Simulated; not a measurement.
Kick test of a cell of ScCu2

It was relaxed at this level from a Materials Project cell.

Method: DFT PBE, scalar-relativistic, plane waves, PAW. Cutoff 420 eV; k points 20×20×20 on the computed 3-atom cell (Γ-centred); Gaussian smearing, width 0.10 eV; no spin polarisation.

The cell below (3 atoms, space group I4/mmm (No. 139)) is relaxed within its symmetry.

```cif
data_structure
_symmetry_space_group_name_H-M 'P 1'
_symmetry_Int_Tables_number 1
_cell_length_a 4.7934
_cell_length_b 4.7934
_cell_length_c 4.7934
_cell_angle_alpha 139.614
_cell_angle_beta 139.614
_cell_angle_gamma 58.440
_cell_volume 45.81
loop_
_atom_site_label
_atom_site_type_symbol
_atom_site_fract_x
_atom_site_fract_y
_atom_site_fract_z
_atom_site_occupancy
Sc1 Sc 0.00000 0.00000 0.00000 1
Cu1 Cu 0.67320 0.67320 0.00000 1
Cu2 Cu 0.32680 0.32680 0.00000 1
```

For the test a repeat of it with 6 atoms (edges 3.31, 4.79, 6.62 Å) was strained at random (σ = 1.5 % a component), the atoms were moved at random (σ = 0.15 Å), and all was relaxed again on a coarse 8×8×4 mesh (in the run’s order of axes) with 0.20 eV smearing, with no symmetry imposed.

Question: What happens?

Answer: It returns, within 1 meV/atom of the unmoved cell on that mesh and with the same symmetry when read at 0.1 Å. So it is stable against the distortions that fit this cell and that this random move excites. Modes that don't fit the cell aren't tested.

Wall times, where recorded: PBE single point (6 atoms), 10 s; PBE cell relaxation (2 runs, 3 to 6 atoms), 1.8 to 3.8 min each. They ran on one thread of Intel Xeon Platinum 8488C (Sapphire Rapids). Launch command: `dft run input.yaml --threads 1 --pin off --max-ram 2560MiB --backend cpu --events-out ev --progress --plain --runs-dir out`. Each time covers all that its run computed. The hosts were shared, so the times are rough. The program was a development build.
